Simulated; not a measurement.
Computed with DFT, PBE, PAW with the program's default frozen-core files, scalar-relativistic.

Fixed geometries (conventional cell, sites, source; prototypes and MP cells may be hypothetical) and settings:

ZnPt3: Pm-3m, a = 3.89 Å, b = 3.89 Å, c = 3.89 Å, α = 90.00°, β = 90.00°, γ = 90.00°; Zn 1a (0.000 0.000 0.000), Pt 3c (0.000 0.500 0.500); COD 1522607, reported; 9×9×9 k mesh, smearing 0.05 eV, no spin
YPt3: Pm-3m, a = 4.08 Å, b = 4.08 Å, c = 4.08 Å, α = 90.00°, β = 90.00°, γ = 90.00°; Y 1a (0.000 0.000 0.000), Pt 3c (0.000 0.500 0.500); COD 1538851, reported; 8×8×8 k mesh, smearing 0.05 eV, no spin
Cu3Pt: Pm-3m, a = 3.71 Å, b = 3.71 Å, c = 3.71 Å, α = 90.00°, β = 90.00°, γ = 90.00°; Cu 3c (0.000 0.500 0.500), Pt 1a (0.000 0.000 0.000); COD 5910117, reported, may be off; 11×11×11 k mesh, smearing 0.05 eV, no spin
LiPt: P-6m2, a = 2.75 Å, b = 2.75 Å, c = 4.17 Å, α = 90.00°, β = 90.00°, γ = 120.00°; Li 1b (0.000 0.000 0.500), Pt 1e (0.667 0.333 0.000); MP-relaxed cell mp-11807; 14×14×8 k mesh, smearing 0.03 eV, no spin
MnPt3: Pm-3m, a = 3.90 Å, b = 3.90 Å, c = 3.90 Å, α = 90.00°, β = 90.00°, γ = 90.00°; Mn 1a (0.000 0.000 0.000), Pt 3c (0.000 0.500 0.500); COD 1539005, reported; 9×9×9 k mesh, smearing 0.05 eV, cell moment 4.3 μB from parallel starts

Semilocal functionals give too small gaps and can close them; gaps under 0.4 eV may also close off the mesh.

Spin–orbit coupling is left out, though it moves levels of the heavy atoms by tenths of an eV or more.

The table gives the Bader charge on Pt.

| compound | charge | gap |
| --- | --- | --- |
| ZnPt3 (Pm-3m) | -0.25 e | none |
| YPt3 (Pm-3m) | -0.57 e | none |
| Cu3Pt (Pm-3m) | -0.62 e | none |
| LiPt (P-6m2) | ? | none |
| MnPt3 (Pm-3m) | ? | none |

Problem. Fill in "charge" for the row "LiPt (P-6m2)".

Solution. -0.84 e.

Problem. Fill in "charge" for the row "MnPt3 (Pm-3m)".

Solution. -0.34 e.

Timing: 5 timed runs behind this (inputs of 2 to 4 atoms) took 14 to 58 s of wall time each (median 27 s), on one thread of Intel Xeon 6975P-C (Granite Rapids), where recorded. Some hosts were shared with other jobs. The program was a development build.
